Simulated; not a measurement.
# ZnAg: levels along high-symmetry lines

```
Zn Ag
1.0
     3.14234    0.00000    0.00000
     0.00000    3.14234    0.00000
     0.00000    0.00000    3.14234
Zn Ag
1 1
Cartesian
  1.5712 1.5712 1.5712
  0.0000 0.0000 0.0000
```

Atoms are numbered in the order listed.

Structure from Materials Project entry mp-1912 (possibly hypothetical), not relaxed further.

The calculation used an electronic-structure code, DFT, r2SCAN, all-electron LAPW, scalar-relativistic.

Settings: a Γ-centred 12×12×12 k mesh, Fermi–Dirac smearing of 0.05 eV, basis error target 0.25 meV/atom, no spin polarisation.

Points in fractions of the reciprocal vectors of this cell: Γ (0, 0, 0), X (0, 0.5, 0), M (0.5, 0.5, 0), R (0.5, 0.5, 0.5). The path joins them by straight lines in the order Γ–X–M–Γ–R–X–R–M; legs that retrace an earlier one aren't tabulated. Energies are in eV from the Fermi level.

**Question.** Metal or insulator at this level of theory?

**Answer.** No gap opens: metallic or semimetallic.

**Question.** Tabulate bands 22 to 27, counted from the lowest band of the run, along the path.

**Answer.** 
```tsv
k (1/Å)	point	band 22	band 23	band 24	band 25	band 26	band 27
0.00	Γ	-4.58	-4.58	-4.58	5.73	5.73	5.73
0.25		-4.72	-4.72	-4.60	3.85	6.18	6.18
0.50		-5.03	-5.03	-4.65	0.95	7.43	7.43
0.75		-5.32	-5.32	-4.71	-1.55	9.27	9.27
1.00	X	-5.43	-5.35	-4.73	-2.74	11.17	11.17
1.25		-5.32	-4.74	-4.55	-2.68	8.13	9.47
1.50		-5.08	-4.76	-3.54	-2.48	5.19	6.30
1.75		-4.78	-4.62	-2.41	-2.08	2.80	3.69
2.00	M	-4.79	-4.22	-1.69	-1.69	1.64	2.47
2.35		-4.78	-4.77	-3.91	-0.58	2.15	5.44
2.71		-5.24	-5.08	-4.70	1.62	2.84	8.77
3.06		-4.85	-4.82	-4.62	4.15	4.32	6.60
3.41	Γ	-4.58	-4.58	-4.58	5.73	5.73	5.73
3.85		-4.98	-4.77	-4.77	4.55	4.55	4.68
4.28		-5.09	-5.09	-4.41	3.19	3.19	3.72
4.71		-4.52	-4.52	-0.87	3.00	3.10	3.10
5.15	R	-4.19	-4.19	2.12	4.36	4.36	4.36
5.50		-4.51	-4.32	0.74	1.02	3.47	5.21
5.85		-5.19	-4.67	-1.89	-1.53	5.38	6.33
6.21		-5.53	-4.76	-3.98	-2.57	8.28	8.29
6.56	X	-5.43	-5.35	-4.73	-2.74	11.17	11.17
7.97	R	-4.19	-4.19	2.12	4.36	4.36	4.36
8.22		-4.41	-4.20	1.96	2.42	2.42	3.67
8.47		-4.88	-4.21	0.50	0.50	1.76	2.94
8.72		-5.19	-4.22	-1.01	-1.01	1.67	2.58
8.97	M	-4.79	-4.22	-1.69	-1.69	1.64	2.47
```

The run behind this (2 atoms in its input) took 23 s (wall time) on one thread (processor not recorded). The program was a development build.
